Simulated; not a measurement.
FeAgO2:

```
Ag Fe O
1.0
     1.51955    0.87731    6.19667
    -1.51955    0.87731    6.19667
     0.00000   -1.75463    6.19667
Ag Fe O
1 1 2
Direct
  0.00000 0.00000 0.00000
  0.50000 0.50000 0.50000
  0.88880 0.88880 0.88880
  0.11120 0.11120 0.11120
```

| Item | Value |
| --- | --- |
| Program | unnamed code |
| Task | relaxation of cell and atoms |
| Functional | BLYP |
| Potentials or basis | built-in PAW |
| Cutoff | 420 eV (not typed: the program's choice for these potentials) |
| k mesh | 10 × 10 × 10 |
| Occupations | fermi-dirac, width 0.05 eV |
| Spin | collinear spin, ferromagnetic start |
| Starting moments | [0.0, 3.0, 0.0, 0.0] μB |

At the start: volume 12.39 Å³/atom.

Question: How do energy, volume and symmetry change on relaxing?

Answer: It ends after 8 steps and the volume is 13.28 Å³/atom (+7.2 %); space group R-3m (No. 166, to 0.05 Å); moment 4.82 μB per cell.

The path:
| step | energy change (eV) | largest force (eV/Å) | volume (Å³) |
| --- | --- | --- | --- |
| 1 | 0.0000 | 0.0874 | 49.57 |
| 2 | -0.0629 | 0.1276 | 51.54 |
| 3 | -0.0730 | 0.0155 | 52.93 |
| 4 | -0.0733 | 0.0016 | 52.87 |
| 5 | -0.0908 | 0.0035 | 52.87 |
| 6 | -0.0904 | 0.0049 | 53.08 |
| 7 | -0.0903 | 0.0005 | 53.12 |
| 8 | -0.0912 | 0.0004 | 53.12 |

Final structure:
```
CELL_PARAMETERS angstrom
1.55478 0.89765 6.34294
-1.55478 0.89765 6.34294
0.00000 -1.79531 6.34294
ATOMIC_POSITIONS crystal
Ag 0.00000 0.00000 0.00000
Fe 0.50000 0.50000 0.50000
O 0.88834 0.88834 0.88834
O 0.11166 0.11166 0.11166
```

Caveat: the plane-wave basis is chosen anew once the cell has moved, so the energies of steps on either side of that aren't comparable; the pressure holds a Pulay correction of +0.6 GPa for the finite cutoff; a cell with one magnetic atom can't hold antiferromagnetic order, which such compounds often take; the PAW data sets come from PBE, with cores solved anew for the run's functional, which leaves a small shift of forces and pressure.

Cost: the BLYP cell relaxation behind this (4 atoms in its input) took 94 s (wall time) on 2 threads of Arm Neoverse V1, with a peak memory of 0.56 GiB. Command: `dft run input.yaml --threads 2 --pin off --max-ram 5632MiB --backend cpu --events-out ev --progress --plain --runs-dir out`. The host was shared with other jobs. The program was a development build.
